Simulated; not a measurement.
HCOOH on a (111) slab of InSb (F-43m (No. 216)), 4 planes, outer planes In (top) and Sb (bottom), 1 a cell of 74.2 Å², relaxed and still whole (its atoms last):

```
CELL_PARAMETERS angstrom
9.25864 0.00000 0.00000
-4.62932 8.01822 0.00000
0.00000 0.00000 22.72478
ATOMIC_POSITIONS crystal
Sb 0.50000 0.00000 0.35204
Sb 0.50000 0.50000 0.35204
Sb 0.00000 0.00000 0.35204
Sb 0.00000 0.50000 0.35204
In 0.16667 0.83333 0.39362
In 0.16667 0.33333 0.39362
In 0.66667 0.83333 0.39362
In 0.66667 0.33333 0.39362
Sb 0.66111 0.83207 0.52482
Sb 0.62500 0.32670 0.52391
Sb 0.19112 0.87554 0.52490
Sb 0.16440 0.30831 0.52208
In 0.30975 0.65092 0.54262
In 0.32502 0.18178 0.60363
In 0.84700 0.66851 0.54211
In 0.82272 0.18017 0.54125
O 0.45875 0.91745 0.67359
C 0.40891 0.76012 0.68753
O 0.33188 0.63830 0.65595
H 0.41951 0.92203 0.63335
H 0.44669 0.75159 0.73291
```

The calculation used DFT PBE+D3(BJ), scalar-relativistic, plane waves, PAW. Plane waves to 420 eV, a k mesh through Γ of 3×3×1 on the computed 21-atom cell and Gaussian smearing (0.10 eV); no spin polarisation. A dipole correction removes the field between periodic images along c.

It binds with 0.56 eV a molecule against the clean slab and the free molecule (no zero-point or thermal terms); its shortest contact is O–In 2.59 Å. Take first-order desorption with no barrier to adsorption, no reaction on the face and an assumed prefactor of 10^13 s⁻¹.

**Question.** How long does a molecule stay at 573 K?

**Answer.** τ = ν⁻¹·exp(E/k_BT) with k_BT = 0.0494 eV: E/k_BT = 11.3, so τ ≈ 8×10^-9 s. At about one hit a site a second (10⁻⁶ mbar) the coverage is near τ × 1 s⁻¹, so a layer needs roughly 1×10^2 mbar.

**Question.** Where does its peak lie in a desorption experiment heated at 2 K/s?

**Answer.** The peak obeys E/(k_B·T_p²) = (ν/β)·exp(−E/k_BT_p). Solving gives T_p ≈ 209 K (E/k_BT_p = 31.1). An error of 0.1 eV in E moves it by about 37 K, and larger molecules have larger prefactors, which lowers it.

**Question.** Is this physisorption or chemisorption?

**Answer.** The tightest contact, O–In 2.59 Å, is 1.25 times the sum of covalent radii, and deformation and lateral interaction add up to -0.08 eV; about 0.04 e cross the plane between them. It lies between the two: closer or more distorted than a van der Waals contact, longer than a covalent bond.

The clean reference is an ideal cut relaxed in this small cell. Real faces with dangling bonds reconstruct or are passivated, and a lower clean face would weaken the binding, shorten τ and lower T_p.

Wall-clock times, where recorded: PBE+D3(BJ) cell relaxation (2 atoms), 9.5 s; PBE+D3(BJ) single point (3 runs, 5 to 21 atoms), 6.3 to 50 s each; PBE+D3(BJ) relaxation (4 runs, 5 to 21 atoms), 28 s to 37 min each. They ran on 4 threads of various Arm Neoverse and Intel Xeon processors. Launch command of the longest: `dft run input.yaml --threads 4 --pin off --max-ram 10240MiB --backend cpu --events-out ev --progress --plain --runs-dir out`. The times give a sense of scale, and aren't a controlled comparison. The hosts were shared, and the program was a development build.
